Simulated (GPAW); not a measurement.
# TiC (Fm-3m) in GPAW: a series of runs

One crystal, TiC, is run at these levels: RPBE, revPBE+D3(BJ); tasks: single point, relaxation of cell and atoms.

All numbers are computed with GPAW 26.7.0; they aren't measurements. Logs are shortened: lines on timing, memory, paths and dates and some standing lists are left out, and cuts for length are marked. The log counts tension as positive stress, the text compression.

## (1) The structure

The structure is cubic, space group Fm-3m (No. 225). Conventional cell: a = 4.331 Å, b = 4.331 Å, c = 4.331 Å, α = 90.00°, β = 90.00°, γ = 90.00°. Ti (site symmetry m-3m) is surrounded by 6 C at 2.17 Å. C (site symmetry m-3m) is surrounded by 6 Ti at 2.17 Å.

The cell is a database's computed one.

## (2) Single point, RPBE

Contents of run.py:

```python
from ase import Atoms
from ase.dft.bandgap import bandgap
from ase.io import write
from ase.units import Bohr, GPa
from gpaw import GPAW, PW
from gpaw.elf import elf_from_dft_calculation

atoms = Atoms(['Ti', 'C'],
              cell=[[0.0, 2.1657188437, 2.1657188437],
                    [2.1657188437, 0.0, 2.1657188437],
                    [2.1657188437, 2.1657188437, 0.0]],
              scaled_positions=[[0.0, 0.0, 0.0],
                                [0.5, 0.5, 0.5]],
              pbc=True)

calc = GPAW(mode=PW(800),
            xc='RPBE',
            kpts={'size': (11, 11, 11), 'gamma': True},
            occupations={'name': 'methfessel-paxton', 'order': 0, 'width': 0.02},
            nbands=18,
            convergence={'density': 1e-05, 'energy': 1e-05},
            maxiter=150,
            txt='gpaw.txt')
atoms.calc = calc
energy = atoms.get_potential_energy()
forces = atoms.get_forces()
stress = atoms.get_stress()
calc.write('gs.gpw')
write('result.traj', atoms)
print(f'Energy: {energy:.6f} eV')
print('Forces (eV/A):')
print(forces.round(4))
print('Stress (GPa):', (stress / GPa).round(3))
print('Fermi level:', round(calc.get_fermi_level(), 4), 'eV')
print(f'Gap: {bandgap(calc)[0]:.4f} eV, direct: {bandgap(calc, direct=True)[0]:.4f} eV')

# fields on the real-space grid
write('density.cube', atoms, data=calc.get_pseudo_density() * Bohr**3)
write('potential.cube', atoms, data=calc.get_electrostatic_potential())
write('elf.cube', atoms, data=elf_from_dft_calculation(calc).data)
```

Potentials or basis: the program's PAW data sets (release 1.2.1) made for this functional, pw.

Started as:

```
> OMP_NUM_THREADS=1 python run.py
```

gpaw.txt:

```text
__  _  _
 | _ |_)|_||  |
 |__||  | ||/\| - 26.7.0

Input parameters:
  mode=PW(ecut=800.0),
  convergence={'density': 1e-05, 'energy': 1e-05},
  kpts=MonkhorstPack(size=(11, 11, 11), gamma=True),
  maxiter=150,
  nbands=18,
  occupations=Occupations(name='methfessel-paxton', order=0, width=0.02),
  xc=XC(name='RPBE')

Diagonalizing LCAO Hamiltonian
Converting LCAO to pw mode

              C

       Ti

Atoms  # Å, Bohr magnetons
|   | symbol |        x |        y |        z |    initial magnetic moments |
|---|--------|----------|----------|----------|-----------------------------|
| 0 |     Ti | 0.000000 | 0.000000 | 0.000000 | ( 0.0000,  0.0000,  0.0000) |
| 1 |      C | 2.165719 | 2.165719 | 2.165719 | ( 0.0000,  0.0000,  0.0000) |

Unit cell  # Å
| periodic |        x |        y |        z |  lengths |    angles |
|----------|----------|----------|----------|----------|-----------|
|      yes | 0.000000 | 2.165719 | 2.165719 | 3.062789 | 60.000000 |
|      yes | 2.165719 | 0.000000 | 2.165719 | 3.062789 | 60.000000 |
|      yes | 2.165719 | 2.165719 | 0.000000 | 3.062789 | 60.000000 |

Number of symmetries: 48
Symmetry operations  # r_c * U_cc + t_c -> r_c
|    | kind |            matrix            |
|----|------|------------------------------|
|  0 |  σ   |  1, 0, 0,  1, 0,-1,  1,-1, 0 |
|  1 |  C2  |  1, 0, 0,  1,-1, 0,  1, 0,-1 |
|  2 |  E   |  1, 0, 0,  0, 1, 0,  0, 0, 1 |
|  3 |  σ   |  1, 0, 0,  0, 0, 1,  0, 1, 0 |
|  4 |  C4  |  1, 0,-1,  1, 0, 0,  1,-1, 0 |
|  5 |  S6  |  1, 0,-1,  1,-1, 0,  1, 0, 0 |
|  6 |  σ   |  1, 0,-1,  0, 1,-1,  0, 0,-1 |
|  7 |  C3  |  1, 0,-1,  0, 0,-1,  0, 1,-1 |
|  8 |  S6  |  1,-1, 0,  1, 0, 0,  1, 0,-1 |
|  9 |  C4  |  1,-1, 0,  1, 0,-1,  1, 0, 0 |
| 10 |  C3  |  1,-1, 0,  0,-1, 1,  0,-1, 0 |
| 11 |  σ   |  1,-1, 0,  0,-1, 0,  0,-1, 1 |
| 12 |  σ   |  0, 1, 0,  1, 0, 0,  0, 0, 1 |
| 13 |  C4  |  0, 1, 0,  0, 1,-1, -1, 1, 0 |
| 14 |  C3  |  0, 1, 0,  0, 0, 1,  1, 0, 0 |
| 15 |  S6  |  0, 1, 0, -1, 1, 0,  0, 1,-1 |
| 16 |  C2  |  0, 1,-1,  1, 0,-1,  0, 0,-1 |
| 17 |  σ   |  0, 1,-1,  0, 1, 0, -1, 1, 0 |
| 18 |  S4  |  0, 1,-1,  0, 0,-1,  1, 0,-1 |
| 19 |  C4  |  0, 1,-1, -1, 1, 0,  0, 1, 0 |
| 20 |  C3  |  0, 0, 1,  1, 0, 0,  0, 1, 0 |
| 21 |  σ   |  0, 0, 1,  0, 1, 0,  1, 0, 0 |
| 22 |  S6  |  0, 0, 1,  0,-1, 1, -1, 0, 1 |
| 23 |  C4  |  0, 0, 1, -1, 0, 1,  0,-1, 1 |
| 24 |  S4  |  0, 0,-1,  1, 0,-1,  0, 1,-1 |
| 25 |  C3  |  0, 0,-1,  0, 1,-1,  1, 0,-1 |
| 26 |  C2  |  0, 0,-1,  0,-1, 0, -1, 0, 0 |
| 27 |  S6  |  0, 0,-1, -1, 0, 0,  0,-1, 0 |
| 28 |  S4  |  0,-1, 1,  1,-1, 0,  0,-1, 0 |
| 29 |  C4  |  0,-1, 1,  0, 0, 1, -1, 0, 1 |
| 30 |  C2  |  0,-1, 1,  0,-1, 0,  1,-1, 0 |
| 31 |  σ   |  0,-1, 1, -1, 0, 1,  0, 0, 1 |
| 32 |  C3  |  0,-1, 0,  1,-1, 0,  0,-1, 1 |
| 33 |  S6  |  0,-1, 0,  0, 0,-1, -1, 0, 0 |
| 34 |  S4  |  0,-1, 0,  0,-1, 1,  1,-1, 0 |
| 35 |  C2  |  0,-1, 0, -1, 0, 0,  0, 0,-1 |
| 36 |  C2  | -1, 1, 0,  0, 1, 0,  0, 1,-1 |
| 37 |  S6  | -1, 1, 0,  0, 1,-1,  0, 1, 0 |
| 38 |  S4  | -1, 1, 0, -1, 0, 1, -1, 0, 0 |
| 39 |  C3  | -1, 1, 0, -1, 0, 0, -1, 0, 1 |
| 40 |  S6  | -1, 0, 1,  0, 0, 1,  0,-1, 1 |
| 41 |  C2  | -1, 0, 1,  0,-1, 1,  0, 0, 1 |
| 42 |  C3  | -1, 0, 1, -1, 1, 0, -1, 0, 0 |
| 43 |  S4  | -1, 0, 1, -1, 0, 0, -1, 1, 0 |
| 44 |  C2  | -1, 0, 0,  0, 0,-1,  0,-1, 0 |
| 45 |  i   | -1, 0, 0,  0,-1, 0,  0, 0,-1 |
| 46 |  σ   | -1, 0, 0, -1, 1, 0, -1, 0, 1 |
| 47 |  C2  | -1, 0, 0, -1, 0, 1, -1, 1, 0 |

BZ-sampling:
  Number of BZ points: 1331
  Number of IBZ points: 56

  Monkhorst-Pack size: [11, 11, 11]
  Monkhorst-Pack shift: [0, 0, 0]

K-points  # in reciprocal-cell coordinates
|     |                                coordinates |     weight |
|-----|--------------------------------------------|------------|
|   0 | (  0.00000000,   0.00000000,   0.00000000) | 0.00075131 |
|   1 | (  0.09090909,   0.09090909,   0.00000000) | 0.00450789 |
|   2 | (  0.09090909,   0.09090909,   0.09090909) | 0.00601052 |
|   3 | (  0.18181818,   0.09090909,   0.09090909) | 0.00901578 |
|   4 | (  0.18181818,   0.18181818,   0.00000000) | 0.00450789 |
|   5 | (  0.18181818,   0.18181818,   0.09090909) | 0.01803156 |
|   6 | (  0.18181818,   0.18181818,   0.18181818) | 0.00601052 |
|   7 | (  0.27272727,   0.18181818,   0.09090909) | 0.01803156 |
|   8 | (  0.27272727,   0.18181818,   0.18181818) | 0.01803156 |
|   9 | (  0.27272727,   0.27272727,   0.00000000) | 0.00450789 |
| ... |                                            |            |
|  55 | (  0.45454545,   0.45454545,   0.45454545) | 0.00601052 |

Plane wave coefficients: 1054
Cutoff: 800.0 eV

Spin-components: 1 (collinear spins)
Bands:           18
Projectors:      11
Spin-degeneracy: 2
Datatype:        complex128

Parallelization:
  kpt:    1
  domain: 1
  band:   1

Density:
  Valence electrons: 16.0
  Components: 1
  Grid points: [20 20 20]
  Charge: 0.0  # |e|

Potential:
  Grid points: [20 20 20]

species:
  Ti:
    name:    Titanium
    Z:       22.0
    valence: 12
    core:    10
    charge:  0.0  # [|e|]
    compensation charges:
      type: gauss
      rc: 0.38  # [Å]
      lmax: 2
    cutoffs:
      filter: 2.23  # [Å]
      core: 1.02  # [Å]
    projectors
    | kind |    occ | energy [eV] | rcut [Å] |
    |------|--------|-------------|----------|
    |   3s |  2.000 |     -62.726 |    1.270 |
    |   4s |  2.000 |      -4.420 |    1.270 |
    |   3p |  6.000 |     -38.898 |    1.058 |
    |   4p |  0.000 |      -1.472 |    1.058 |
    |   3d |  2.000 |      -4.207 |    1.058 |
    |    d |        |      23.004 |    1.058 |

    Using partial waves for Ti as LCAO basis

  C:
    name:    Carbon
    Z:       6.0
    valence: 4
    core:    2
    charge:  0.0  # [|e|]
    compensation charges:
      type: gauss
      rc: 0.20  # [Å]
      lmax: 2
    cutoffs:
      filter: 1.14  # [Å]
      core: 1.14  # [Å]
    projectors
    | kind |    occ | energy [eV] | rcut [Å] |
    |------|--------|-------------|----------|
    |   2s |  2.000 |     -13.815 |    0.635 |
    |   2p |  2.000 |      -5.254 |    0.635 |
    |    s |        |      13.396 |    0.635 |
    |    p |        |      21.957 |    0.635 |
    |    d |        |       0.000 |    0.635 |

    Using partial waves for C as LCAO basis

Reference energy: -24258.137891  # eV

eigensolver:
  PPCG
  Converge bands: occupied
  niter=2

density mixing:
  MSR1-Mixer
  Pratt-step length: 0.05
  Maximum mixing coefficient: 0.75
  Old densities: 10
  SVD Regularization: 0.005
  Good broyden scale: 1.0
  Trust region scale: 1.0
  Backstep threshold: 4.0
  History deletion threshold: 6.0
  Fourier metric: weight=20.0, sigma=0.015

occupation numbers:
  Methfessel-Paxton:
    width: 0.0200  # eV
    order: 0

poisson solver:
  ecut: 6400.0  # eV

xc functional:
  name: RPBE with 2 nearest neighbor stencil

convergence criteria:
[... 6 lines left out ...]
|iter     | |      energy | eigst |  dens |
|---------|-|-------------|-------|-------|
|iter:   1| |  -18.948337 | -0.38 |       |
|iter:   2| |  -18.093742 | -2.51 | -0.79 |
|iter:   3| |  -16.658209 | -1.28 | -0.87 |
|iter:   4| |  -16.639547 | -2.72 | -1.57 |
|iter:   5| |  -16.653563 | -3.31 | -1.80 |
|iter:   6| |  -16.653446 | -3.96 | -2.41 |
|iter:   7| |  -16.653450c| -5.88 | -3.28 |
|iter:   8| |  -16.653451c| -6.43 | -3.64 |
|iter:   9| |  -16.653451c| -7.70c| -4.89 |
|iter:  10| |  -16.653451c| -8.38c| -5.32c|

Converged in 10 steps
Energy contributions relative to reference atoms: (reference = -24258.137891)

Energy contributions:
  Kinetic:          16.959414
  Coulomb:         -18.177550
  Zero:              0.126129
  External:          0.000000
  Xc:              -15.561333
  Entropy:          -0.000221
  Spinorbit:         0.000000
  ----------------------------
  Free energy:     -16.653562
  Extrapolated:    -16.653451

dipole moment: (-13.827209, -13.827209, -13.827209)  # |e|*Ang

Fermi level: 10.462
Eigenvalues  # (at kpt = [0.000, 0.000, 0.000])
| band index |      eig [eV] | occ [0-2] |
|------------|---------------|-----------|
|          0 |       -46.392 |     2.000 |
|          1 |       -22.365 |     2.000 |
|          2 |       -22.365 |     2.000 |
|          3 |       -22.365 |     2.000 |
|          4 |        -2.139 |     2.000 |
|          5 |        11.032 |     0.000 |
|          6 |        11.032 |     0.000 |
|          7 |        11.032 |     0.000 |
|          8 |        11.982 |     0.000 |
|          9 |        11.982 |     0.000 |
|         10 |        11.982 |     0.000 |
|         11 |        12.037 |     0.000 |
|         12 |        12.037 |     0.000 |
|        ... |               |           |
|         17 |        30.082 |     0.000 |

No gap
No difference between direct/indirect transitions

Forces  # eV/Ang
|        x |        y |       z |
|----------|----------|---------|
| -0.00000 | -0.00000 | 0.00000 |  # Ti   0
|  0.00000 | -0.00000 | 0.00000 |  # C    1

Stress tensor  # eV/Ang^3
|         x |         y |         z |
|-----------|-----------|-----------|
| -0.034951 |  0.000000 |  0.000000 |
|  0.000000 | -0.034951 | -0.000000 |
|  0.000000 | -0.000000 | -0.034951 |

# Writing to gs.gpw (mode='')
```

Wall time 20 s (1 thread of Intel Xeon Platinum 8259CL at 2.50GHz (Skylake/Cascade Lake), shared host); peak memory 0.16 GiB.

What came out:

```yaml
Free_energy: -16.6536 eV
Pressure: 5.6 GPa
Band_gap_on_the_k_mesh: none (metal or under the smearing width)
```

## (3) Relaxation of cell and atoms, revPBE+D3(BJ), target pressure 2 GPa, at which the enthalpy is minimised

Contents of run.py:

```python
from ase.calculators.mixing import SumCalculator
from ase.filters import FrechetCellFilter
from ase.io import read, write
from ase.optimize import LBFGS
from ase.units import GPa
from dftd3.ase import DFTD3
from gpaw import GPAW, PW

atoms = read('POSCAR')

calc = GPAW(mode=PW(800),
            xc='revPBE',
            kpts={'size': (11, 11, 11), 'gamma': True},
            occupations={'name': 'improved-tetrahedron-method'},
            nbands=18,
            convergence={'density': 1e-05, 'forces': 0.0001},
            maxiter=150,
            txt='gpaw.txt')
atoms.calc = SumCalculator([calc, DFTD3(method='revpbe', damping='d3bj')])
opt = LBFGS(FrechetCellFilter(atoms, scalar_pressure=2 * GPa), trajectory='relax.traj', logfile='-')
done = opt.run(fmax=0.02, steps=60)
calc.write('gs.gpw')
write('result.traj', atoms)
print('Converged:', done)
print('Cell:', atoms.cell.cellpar().round(4))
print('Volume:', round(atoms.get_volume(), 4))
print(atoms.get_scaled_positions().round(5))
```

Contents of POSCAR:

```
TiC
1.0
    0.0000000000      2.1657188437      2.1657188437
    2.1657188437      0.0000000000      2.1657188437
    2.1657188437      2.1657188437      0.0000000000
Ti C
1 1
Direct
    0.0000000000      0.0000000000      0.0000000000
    0.5000000000      0.5000000000      0.5000000000
```

Potentials or basis: the program's PAW data sets (release 1.2.1) made for this functional, pw.

Started as:

```
> OMP_NUM_THREADS=1 python run.py
```

It took 67 s on 1 thread of Intel Xeon Platinum 8259CL at 2.50GHz (Skylake/Cascade Lake), shared host; peak memory 0.22 GiB.

The run converged. Its results:

| Quantity | Value |
| --- | --- |
| Free energy | -18.5360 eV |
| Relaxed volume | 9.70 Å³/atom |
| Relaxed cell | a = 3.016 Å, b = 3.016 Å, c = 3.016 Å, α = 60.00°, β = 60.00°, γ = 60.00° |
| Space group after relaxing (to 0.05 Å) | Fm-3m (No. 225) |
| Energy change on relaxing (the enthalpy is what falls) | -10.1 meV/atom |
| Ionic steps | 4 |
| Pressure after relaxing | 2.0 GPa |
| Band gap on the k mesh | none (metal or under the smearing width) |
| Dispersion energy per atom | -0.894 eV |

The path:
| step | energy change (eV) | largest force (eV/Å) | pressure (GPa) | volume (Å³) |
| --- | --- | --- | --- | --- |
| 1 | 0.0000 | 0.0000 | -9.78 | 20.32 |
| 2 | -0.0147 | 0.0000 | -5.95 | 19.99 |
| 3 | -0.0197 | 0.0000 | 2.41 | 19.37 |
| 4 | -0.0202 | 0.0000 | 1.99 | 19.40 |

Final structure:
```
Ti C
1.0
     0.00000    2.13266    2.13266
     2.13266    0.00000    2.13266
     2.13266    2.13266    0.00000
Ti C
1 1
Direct
  0.00000 0.00000 0.00000
  0.50000 0.50000 0.50000
```

Levels at points of the mesh, in eV from the Fermi level:
```tsv
k point	band 4	band 5	band 6	band 7	band 8	band 9	band 10	band 11	band 12	band 13
(0.00, 0.00, 0.00)	-32.53	-12.69	0.69	0.69	0.69	1.69	1.69	1.69	1.79	1.79
```

Caveat: the real-space grid changes only in steps as the cell moves; pairwise dispersion overbinds metals, which lowers pressure and volume.
